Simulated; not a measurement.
# Field gradients of Ba₇Cl₂F₁₂ from run to run

Cell of run 1: a Materials Project structure (computed, not necessarily an observed phase).

Space group P-6 (No. 174); a = 10.6844, c = 4.1829 Å, γ = 120.00°.

| site | Wyckoff | site symmetry | x | y | z |
| --- | --- | --- | --- | --- | --- |
| Ba1 | 3k | m.. | 0.6214 | 0.5531 | 0.5000 |
| Ba4 | 3j | m.. | 0.7430 | 0.9663 | 0.0000 |
| Ba7 | 1c | -6.. | 0.3333 | 0.6667 | 0.0000 |
| Cl8 | 1b | -6.. | 0.0000 | 0.0000 | 0.5000 |
| Cl9 | 1e | -6.. | 0.6667 | 0.3333 | 0.0000 |
| F10 | 3k | m.. | 0.3829 | 0.2796 | 0.5000 |
| F13 | 3k | m.. | 0.5488 | 0.7647 | 0.5000 |
| F16 | 3j | m.. | 0.7640 | 0.7290 | 0.0000 |
| F19 | 3j | m.. | 0.4545 | 0.5108 | 0.0000 |

One atom of each set is listed.

All runs are DFT with the program (plane waves and PAW, scalar-relativistic unless spin–orbit coupling is named, Γ-centred meshes, Fermi–Dirac smearing where given) in this cell.

Run 1: PBE, atoms as given; 420 eV, 3×3×5 k-points, smearing 0.02 eV.
Run 2: r2SCAN, atoms as given; 500 eV, 3×3×5 k-points, smearing 0.02 eV.
Run 3: PBE, gradients read without the response of the cores, atoms as given; 420 eV, 3×3×5 k-points, smearing 0.02 eV.

| run | Ba1 V_zz (η) | Ba4 V_zz (η) | Ba7 V_zz (η) |
| --- | --- | --- | --- |
| 1 | 6.77 (0.32) | -6.66 (0.23) | 7.04 (0.00) |
| 2 | 7.01 (0.28) | -6.93 (0.22) | 7.42 (0.00) |
| 3 | ? | ? | ? |

V_zz in 10²¹ V/m²; 3 of the 9 sets of like atoms are followed.

Q: Estimate the row of run 3.

A: Ba1: 6.65 (0.30); Ba4: -6.49 (0.23); Ba7: 7.00 (0.00). It lies nearest to run 1, from whose tensors on these sites it differs by 0.17 at most (largest principal value of the difference, on Ba4). Taken one at a time, the functional (r2SCAN with its higher cutoff) moves the tensors on these sites by up to 0.38 (largest principal value of the change, on Ba7), the response of the cores by 0.17 (Ba4).

Without spin–orbit coupling (the program notes it for Ba) the gradients can shift by some per cent, and by up to a factor of two, as the program warns.

Cost: 3 timed runs behind this (inputs of 21 atoms) took 62 s to 2.1 min of wall time each, on one thread of Arm Neoverse V2. Launch command: `dft run input.yaml --threads 1 --pin off --max-ram 2560MiB --backend cpu --events-out ev --progress --plain --runs-dir out`. The hosts were shared, and the program was a development build.
